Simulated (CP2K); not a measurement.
Write the native input for CP2K 2026.2 that does the following.

```yaml
Task: band structure
Functional: TASK
Potentials_or_basis: POTENTIAL_UZH C GTH-SCAN-q4; TZVP-MOLOPT-SCAN-GTH basis
Density_cutoff: 9184 eV
k_mesh: 12 × 12 × 3
Occupations: fermi-dirac, width 0.05 eV
Spin: no spin polarisation
SCF_solver: diagonalisation with k points
Quickstep_method: GPW
EPS_DEFAULT: 1.0E-9
EPS_SCF: 1.0E-6
MAX_SCF: 100
SCF_GUESS: ATOMIC
k_points_reduced_by_the_point_group: yes
Mesh_centred_on_Gamma: yes
CHOLESKY: OFF
EPS_EIGVAL: 1.0E-7
MIXING_METHOD: BROYDEN_MIXING
MIXING_ALPHA: 0.4
NBUFFER: 8
NGRIDS: 5
Basis_sets: C TZVP-MOLOPT-SCAN-GTH-q4
Potentials: C GTH-SCAN-q4 of POTENTIAL_UZH
ADDED_MOS: "[10]"
Points_a_segment_of_the_path_NPOINTS: 10
Bands_added_on_the_path: 2
REL_CUTOFF_Ry: 60 Ry
MIXING_BETA_1/bohr: 1.5 1/bohr
CUTOFF_of_the_grids: 675 Ry
```

Slab: C, a slab with vacuum.

```xyz
2
Lattice="2.4562 0.0000 0.0000 -1.2281 2.1271 0.0000 0.0000 0.0000 8.5238" Properties=species:S:1:pos:R:3 pbc="T T T"
C     1.2281    0.7090    0.0000
C     0.0000    1.4181    0.0000
```

One way to write it, as run:

c_bands.inp

```
&GLOBAL
  PROJECT c_bands
  RUN_TYPE ENERGY_FORCE
  PRINT_LEVEL LOW
&END GLOBAL
&FORCE_EVAL
  METHOD QS
  STRESS_TENSOR ANALYTICAL
  &DFT
    BASIS_SET_FILE_NAME BASIS_MOLOPT_UZH
    POTENTIAL_FILE_NAME POTENTIAL_UZH
    &MGRID
      CUTOFF 675
      REL_CUTOFF 60
      NGRIDS 5
    &END MGRID
    &QS
      METHOD GPW
      EPS_DEFAULT 1.0E-9
    &END QS
    &KPOINTS
      SCHEME MONKHORST-PACK 12 12 3
      GAMMA_CENTERED T
      SYMMETRY T
      SYMMETRY_BACKEND SPGLIB
    &END KPOINTS
    &SCF
      SCF_GUESS ATOMIC
      EPS_SCF 1.0E-6
      MAX_SCF 100
      ADDED_MOS 10
      CHOLESKY OFF
      EPS_EIGVAL 1.0E-7
      &DIAGONALIZATION ON
        ALGORITHM STANDARD
      &END DIAGONALIZATION
      &MIXING ON
        METHOD BROYDEN_MIXING
        ALPHA 0.4
        BETA 1.5
        NBUFFER 8
      &END MIXING
      &SMEAR ON
        METHOD FERMI_DIRAC
        ELECTRONIC_TEMPERATURE [K] 580.226
      &END SMEAR
    &END SCF
    &XC
      &XC_FUNCTIONAL
        &MGGA_X_TASK
        &END MGGA_X_TASK
        &LDA_C_PW
        &END LDA_C_PW
      &END XC_FUNCTIONAL
    &END XC
    &PRINT
      &KPOINTS ON
      &END KPOINTS
      &MULLIKEN ON
      &END MULLIKEN
      &MO ON
        ENERGIES T
        OCCUPATION_NUMBERS T
        &EACH
          QS_SCF 0
        &END EACH
        ADD_LAST NUMERIC
      &END MO
      &BAND_STRUCTURE
        FILE_NAME bands.bs
        ADDED_MOS 2
        &KPOINT_SET
          UNITS B_VECTOR
          NPOINTS 10
          SPECIAL_POINT GAMMA 0.00000000 0.00000000 0.00000000
          SPECIAL_POINT M 0.50000000 0.00000000 0.00000000
          SPECIAL_POINT K 0.33333333 0.33333333 0.00000000
          SPECIAL_POINT GAMMA 0.00000000 0.00000000 0.00000000
          SPECIAL_POINT A 0.00000000 0.00000000 0.50000000
          SPECIAL_POINT L 0.50000000 0.00000000 0.50000000
          SPECIAL_POINT H 0.33333333 0.33333333 0.50000000
          SPECIAL_POINT A 0.00000000 0.00000000 0.50000000
        &END KPOINT_SET
        &KPOINT_SET
          UNITS B_VECTOR
          NPOINTS 10
          SPECIAL_POINT L 0.50000000 0.00000000 0.50000000
          SPECIAL_POINT M 0.50000000 0.00000000 0.00000000
        &END KPOINT_SET
        &KPOINT_SET
          UNITS B_VECTOR
          NPOINTS 10
          SPECIAL_POINT K 0.33333333 0.33333333 0.00000000
          SPECIAL_POINT H 0.33333333 0.33333333 0.50000000
        &END KPOINT_SET
      &END BAND_STRUCTURE
    &END PRINT
  &END DFT
  &SUBSYS
    &CELL
      A 2.4561701622 0.0000000000 0.0000000000
      B -1.2280850811 2.1271057565 0.0000000000
      C 0.0000000000 0.0000000000 8.5238033600
      PERIODIC XYZ
    &END CELL
    &COORD
      SCALED
      C   0.6666666667 0.3333333333 0.0000000000
      C   0.3333333333 0.6666666667 0.0000000000
    &END COORD
    &KIND C
      BASIS_SET TZVP-MOLOPT-SCAN-GTH-q4
      POTENTIAL GTH-SCAN-q4
    &END KIND
    &PRINT
      &ATOMIC_COORDINATES ON
      &END ATOMIC_COORDINATES
      &CELL ON
      &END CELL
      &SYMMETRY ON
      &END SYMMETRY
    &END PRINT
  &END SUBSYS
  &PRINT
    &FORCES ON
    &END FORCES
    &STRESS_TENSOR ON
    &END STRESS_TENSOR
  &END PRINT
&END FORCE_EVAL
```

Potentials or basis: POTENTIAL_UZH C GTH-SCAN-q4; TZVP-MOLOPT-SCAN-GTH basis.

Launch:

```console
$ OMP_NUM_THREADS=1 cp2k.psmp -i c_bands.inp -o c_bands.out
```

It gave:

```
Band gap on the k mesh : none (metal or under the smearing width)
```

Caveat: meta-GGAs are noisy in the vacuum on a uniform grid, which can shift empty levels and the work function; the basis of atomic orbitals isn't converged, which shifts pressures, moduli and gaps.

It took 34 s on 1 thread of Arm Neoverse V1 (shared host), peak memory 0.3 GiB.
